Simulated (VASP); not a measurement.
# TiS (P-6m2) in VASP: relaxation of shape and atoms at fixed volume with PBE

Aim: the relaxation of shape and atoms at fixed volume of TiS with PBE.

Program: VASP 6.6.1. These are calculated values, not measurements. Logs are shortened: lines on timing, memory, paths and dates and some standing lists are left out, and cuts for length are marked.

## Step 1: The crystal as given

It takes space group P-6m2 (No. 187, hexagonal). The conventional cell has a = 3.300 Å, b = 3.300 Å, c = 3.252 Å, α = 90.00°, β = 90.00°, γ = 120.00°. Ti (site symmetry -6m2) is surrounded by 6 S at 2.50 Å. Around S (site symmetry -6m2) lie 6 Ti at 2.50 Å.

The cell comes from a database or a generator and needn't be the stable form of this composition.

## Step 2: Relaxation of shape and atoms at fixed volume, PBE

File INCAR:

```
PREC = Accurate
ENCUT = 600
EDIFF = 1E-7
ISMEAR = 0
SIGMA = 0.1
LREAL = False
LASPH = True
NELM = 100
ALGO = Fast
ISIF = 4
LWAVE = False
LCHARG = False
GGA = PE
IBRION = 2
NSW = 50
EDIFFG = -0.01
```

File KPOINTS:

```
regular mesh
0
Gamma
  15 15 14
```

File POSCAR:

```
TiS
1.0
    3.3000447299      0.0000000000      0.0000000000
   -1.6500223650      2.8579225697      0.0000000000
    0.0000000000      0.0000000000      3.2515031145
Ti S
1 1
Direct
    0.6666666667      0.3333333333      0.0000000000
    0.0000000000      0.0000000000      0.5000000000
```

Potentials or basis: VASP PAW PBE potentials, release 64 (Ti_sv, S).

Launch:

```console
$ cat potpaw_PBE.64/Ti_sv/POTCAR potpaw_PBE.64/S/POTCAR > POTCAR
$ mpirun -np 1 vasp_std > vasp.out
```

OUTCAR:

```text
PREC = Accurate
   ENCUT = 600
   EDIFF = 1E-7
   ISMEAR = 0
   LREAL = False
   LASPH = True
   NELM = 100
   ISIF = 4
   GGA = PE
   IBRION = 2
   NSW = 50
   EDIFFG = -0.01

 ion  position               nearest neighbor table
   1  0.667  0.333  0.000-   2 2.50   2 2.50   2 2.50   2 2.50   2 2.50   2 2.50
   2  0.000  0.000  0.500-   1 2.50   1 2.50   1 2.50   1 2.50   1 2.50   1 2.50

  LATTYP: Found a hexagonal cell.
 ALAT       =     3.3000447299
 C/A-ratio  =     0.9852906190

  Lattice vectors:

 A1 = (   3.3000447299,   0.0000000000,   0.0000000000)
 A2 = (  -1.6500223650,   2.8579225697,   0.0000000000)
 A3 = (   0.0000000000,   0.0000000000,   3.2515031145)

Analysis of symmetry for initial positions (statically):
=====================================================================
 Subroutine PRICEL returns:
 Original cell was already a primitive cell.

 Routine SETGRP: Setting up the symmetry group for a
 hexagonal supercell.

 Subroutine GETGRP returns: Found 12 space group operations
 (whereof 12 operations were pure point group operations)
 out of a pool of 24 trial point group operations.

The static configuration has the point symmetry D_3h.

Analysis of symmetry for dynamics (positions and initial velocities):
=====================================================================
 Subroutine PRICEL returns:
 Original cell was already a primitive cell.

 Routine SETGRP: Setting up the symmetry group for a
 hexagonal supercell.

 Subroutine GETGRP returns: Found 12 space group operations
 (whereof 12 operations were pure point group operations)
 out of a pool of 24 trial point group operations.

The dynamic configuration has the point symmetry D_3h.

 Subroutine INISYM returns: Found 12 space group operations
 (whereof 12 operations are pure point group operations),
 and found     1 'primitive' translations

----------------------------------------------------------------------------------------

                                     Primitive cell

  volume of cell :      30.6658

  direct lattice vectors                    reciprocal lattice vectors
     3.300044730  0.000000000  0.000000000     0.303026196  0.174952256  0.000000000
    -1.650022365  2.857922570  0.000000000     0.000000000  0.349904511  0.000000000
     0.000000000  0.000000000  3.251503115     0.000000000  0.000000000  0.307550067

  length of vectors
     3.300044730  3.300044730  3.251503115     0.349904511  0.349904511  0.307550067

  position of ions in fractional coordinates (direct lattice)
     0.666666667  0.333333333  0.000000000
     0.000000000  0.000000000  0.500000000

  ion indices of the primitive-cell ions
   primitive index   ion index
                 1           1
                 2           2

----------------------------------------------------------------------------------------

 KPOINTS: regular mesh

Automatic generation of k-mesh.
 Grid dimensions read from file:
 generate k-points for:   15   15   14

 Generating k-lattice:

  Cartesian coordinates                     Fractional coordinates (reciprocal lattice)
     0.020201746  0.011663484  0.000000000     0.066666667 -0.000000000  0.000000000
     0.000000000  0.023326967  0.000000000     0.000000000  0.066666667  0.000000000
     0.000000000  0.000000000  0.021967862     0.000000000  0.000000000  0.071428571

  Length of vectors
     0.023326967  0.023326967  0.021967862

  Shift w.r.t. Gamma in fractional coordinates (k-lattice)
     0.000000000  0.000000000  0.000000000

 Subroutine IBZKPT returns following result:
 ===========================================

 Found    216 irreducible k-points:

[... 61 lines left out ...]
   EFERMI_NEDOS =   21; number of points for ismear=-14 and -15
   IALGO  =     68    algorithm
   IMIX   =      4    mixing-type and parameters
     AMIX     =   0.40;   BMIX     =  1.00
     AMIX_MAG =   1.60;   BMIX_MAG =  1.00
  volume/ion in A,a.u.               =      15.33       103.47
  Fermi-wavevector in a.u.,A,eV,Ry     =   1.370716  2.590278 25.563478  1.878863
  Thomas-Fermi vector in A             =   2.496477
   LORBIT       =      0    0 simple, 1 ext, 2 COOP (PROOUT), +10 PAW based schemes
   GGA     = PE    functional components
   LHFCALC =     F    Hartree Fock is set to
   AEXX    =    0.0000 exact exchange contribution
   IVDW    =     0    specifies the selected vdW correction
   LEPSILON=     F    determine dielectric tensor
   LRPA    =     F    only Hartree local field effects (RPA)
 conjugate gradient relaxation of ions
 non-spin polarized calculation
 RMM-DIIS sequential band-by-band and
 Gauss-broadening in eV      SIGMA  =   0.10
  energy-cutoff  :      600.00
  volume of cell :       30.67
 maximum number of plane-waves:      1057
 NGX is ok and might be reduce to    28
   NGX = 13   NGY = 13   NGZ = 13

--------------------------------------- Ionic step        1  -------------------------------------------

 number of electron      17.9999998 magnetization

 Free energy of the ion-electron system (eV)
  ---------------------------------------------------
  ext. energy  EPLUGINS =         0.00000000
  ---------------------------------------------------
  free energy    TOTEN  =       -14.90753589 eV

  energy without entropy =      -14.90596550  energy(sigma->0) =      -14.90675070

------------------------ aborting loop because EDIFF is reached ----------------------------------------

  FORCE on cell =-STRESS in cart. coord.  units (eV):
  Direction    XX          YY          ZZ          XY          YZ          ZX
  --------------------------------------------------------------------------------------
  -------------------------------------------------------------------------------------
  Total       -0.6844276     -0.6844276     -0.8534331      0.0000000      0.0000000      0.0000000
  in kB      -35.7588564    -35.7588564    -44.5887809      0.0000000      0.0000000      0.0000000
  external PRESSURE =     -38.7021646 kB  Pullay stress =       0.0000000 kB

 VOLUME and BASIS-vectors are now :
 -----------------------------------------------------------------------------
  energy-cutoff  :      600.00
  volume of cell :       30.67
      direct lattice vectors                 reciprocal lattice vectors
     3.300044730  0.000000000  0.000000000     0.303026196  0.174952256  0.000000000
    -1.650022365  2.857922570  0.000000000     0.000000000  0.349904511  0.000000000
     0.000000000  0.000000000  3.251503115     0.000000000  0.000000000  0.307550067

 POSITION                                       TOTAL-FORCE (eV/Angst)
 -----------------------------------------------------------------------------------
      1.65002      0.95264      0.00000         0.000000     -0.000000      0.000000
      0.00000      0.00000      1.62575        -0.000000      0.000000      0.000000
 -----------------------------------------------------------------------------------
    total drift:                               -0.000001      0.000000      0.000000

  FREE ENERGIE OF THE ION-ELECTRON SYSTEM (eV)
  ---------------------------------------------------
  free  energy   TOTEN  =       -14.9075358930 eV

  energy  without entropy=      -14.9059655001  energy(sigma->0) =      -14.90675070

--------------------------------------- Ionic step        2  -------------------------------------------

 number of electron      17.9999999 magnetization

 Free energy of the ion-electron system (eV)
  ---------------------------------------------------
  ext. energy  EPLUGINS =         0.00000000
  ---------------------------------------------------
  free energy    TOTEN  =       -14.90782217 eV

  energy without entropy =      -14.90622032  energy(sigma->0) =      -14.90702125

 E-fermi :   9.4734     XC(G=0): -11.5768

 val. band max:        9.4695704661   @ k =   0.0667  -0.0000   0.3571
 cond. band min:       9.4872576953   @ k =   0.0667  -0.0000   0.5000
 fundamental gap:      0.0176872293
 Fermi energy:         9.4733845217

 k-point     1 :       0.0000    0.0000    0.0000
  band No.  band energies     occupation
      1     -47.8522      2.00000
      2     -24.1665      2.00000
      3     -24.0016      2.00000
      4     -24.0016      2.00000
      5      -6.1148      2.00000
      6       6.3334      2.00000
      7       6.3334      2.00000
      8       6.7461      2.00000
      9       7.4431      2.00000
     10      10.7166      0.00000
     11      10.7166      0.00000
     12      11.9519      0.00000
     13      11.9519      0.00000
[... 354 lines left out ...]
  band No.  band energies     occupation
      1     -47.8325      2.00000
      2     -24.1599      2.00000
      3     -24.1401      2.00000
      4     -24.0800      2.00000
      5      -4.3821      2.00000
      6       2.5803      2.00000
      7       4.6507      2.00000
      8       5.8521      2.00000
      9       9.1720      1.99998
     10       9.7491      0.00010
     11      10.8297      0.00000
     12      11.1613      0.00000
     13      13.2627      0.00000

 [... further k-points ...]

------------------------ aborting loop because EDIFF is reached ----------------------------------------

  FORCE on cell =-STRESS in cart. coord.  units (eV):
  Direction    XX          YY          ZZ          XY          YZ          ZX
  --------------------------------------------------------------------------------------
  -------------------------------------------------------------------------------------
  Total       -0.7240904     -0.7240904     -0.7406522      0.0000000     -0.0000000     -0.0000000
  in kB      -37.8310934    -37.8310934    -38.6963864      0.0000000     -0.0000000     -0.0000000
  external PRESSURE =     -38.1195244 kB  Pullay stress =       0.0000000 kB

 VOLUME and BASIS-vectors are now :
 -----------------------------------------------------------------------------
  energy-cutoff  :      600.00
  volume of cell :       30.67
      direct lattice vectors                 reciprocal lattice vectors
     3.304535199  0.000000000  0.000000000     0.302614419  0.174714516 -0.000000000
    -1.652267600  2.861811430 -0.000000000    -0.000000000  0.349429033 -0.000000000
     0.000000000  0.000000000  3.242672309    -0.000000000  0.000000000  0.308387621

 POSITION                                       TOTAL-FORCE (eV/Angst)
 -----------------------------------------------------------------------------------
      1.65227      0.95394     -0.00000        -0.000000      0.000000      0.000000
      3.30454      0.00000      1.62134         0.000000     -0.000000      0.000000
 -----------------------------------------------------------------------------------
    total drift:                               -0.000000      0.000000      0.000000

  FREE ENERGIE OF THE ION-ELECTRON SYSTEM (eV)
  ---------------------------------------------------
  free  energy   TOTEN  =       -14.9078221724 eV

  energy  without entropy=      -14.9062203224  energy(sigma->0) =      -14.90702125

 reached required accuracy - stopping structural energy minimisation
```

It took 6 min on 1 thread of Intel Xeon Platinum 8488C (Sapphire Rapids), shared host; peak memory 0.25 GiB.

What came out:

| Property | Result |
| --- | --- |
| Free energy | -14.9078 eV |
| Energy gained by relaxing | 0.1 meV/atom |
| Ionic steps | 2 |
| Pressure after relaxing | -3.8 GPa |
| Band gap on the k mesh | none (metal or under the smearing width) |

Step by step:
```csv
step,energy change (eV),largest force (eV/Å),pressure (GPa),volume (Å³)
1,0.0000,0.0000,-3.87,30.67
2,-0.0003,0.0000,-3.81,30.67
```

Final structure:
```yaml
crystal:
  lattice:
    - [3.30454, 0.00000, 0.00000]
    - [-1.65227, 2.86181, 0.00000]
    - [0.00000, 0.00000, 3.24267]
  atoms:
    - { symbol: Ti, position: [0.66667, 0.33333, 0.00000] }
    - { symbol: S, position: [0.00000, 0.00000, 0.50000] }
```

Levels at points of the mesh, in eV from the Fermi level:
| k point | band 6 | band 7 | band 8 | band 9 | band 10 | band 11 | band 12 | band 13 |
| --- | --- | --- | --- | --- | --- | --- | --- | --- |
| (0.00, 0.00, 0.00) | -3.14 | -3.14 | -2.73 | -2.03 | 1.24 | 1.24 | 2.48 | 2.48 |
| (0.00, 0.00, 0.50) | -7.76 | -2.61 | -2.61 | -0.05 | -0.05 | 1.63 | 1.78 | 1.78 |
